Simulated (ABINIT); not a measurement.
The system is HfS2.

```
Hf S
1.0
     3.63966    0.00000    0.00000
    -1.81983    3.15204    0.00000
     0.00000    0.00000    6.05556
Hf S
1 2
Direct
  0.00000 0.00000 0.00000
  0.33333 0.66667 0.23605
  0.66667 0.33333 0.76395
```

The cell is a database's computed one.

Base run:

| Quantity | Value |
| --- | --- |
| Program | ABINIT 10.8.3 (patched build) |
| Functional | LDA |
| Potentials or basis | JTH PAW LDA v2.0 |
| Cutoff | 544 eV |
| k mesh | 5 × 5 × 3 |
| Occupations | fermi-dirac, width 0.05 eV |
| Spin | no spin polarisation |

Its results: band gap on the k mesh 1.13 eV, indirect (least direct gap 1.83 eV); pressure -4.1 GPa; largest force 0.280 eV/Å.

After a change of settings the same cell gave: band gap on the k mesh 1.19 eV, indirect (least direct gap 1.82 eV); pressure -3.5 GPa; largest force 0.408 eV/Å. Which change was it?
A. functional from LDA to PBEsol; potentials or basis from JTH PAW LDA v2.0 to JTH PAW PBE v2.0
B. k mesh from 5 × 5 × 3 to 8 × 8 × 5
C. k mesh from 5 × 5 × 3 to 3 × 3 × 2
D. k mesh from 5 × 5 × 3 to 10 × 10 × 6

C.

Caveats: some runs use coarse meshes; spin-orbit coupling is left out, which moves the levels of the heavy elements; an odd mesh through Γ misses points on the zone boundary, where band edges often lie.

Runs at the PBE level aren't shown here.

Run times: 7 timed runs behind this (inputs of 3 atoms) needed 6.1 s to 2.2 min of wall time each (median 67 s), on one thread of Arm Neoverse V1 or Arm Neoverse V2. Of these: LDA single point (3 runs), 6.1 to 67 s each; PBEsol single point, 26 s; LDA band structure, 2.2 min. The times give a sense of scale, and aren't a controlled comparison. The hosts were shared with other jobs, which can slow a run.
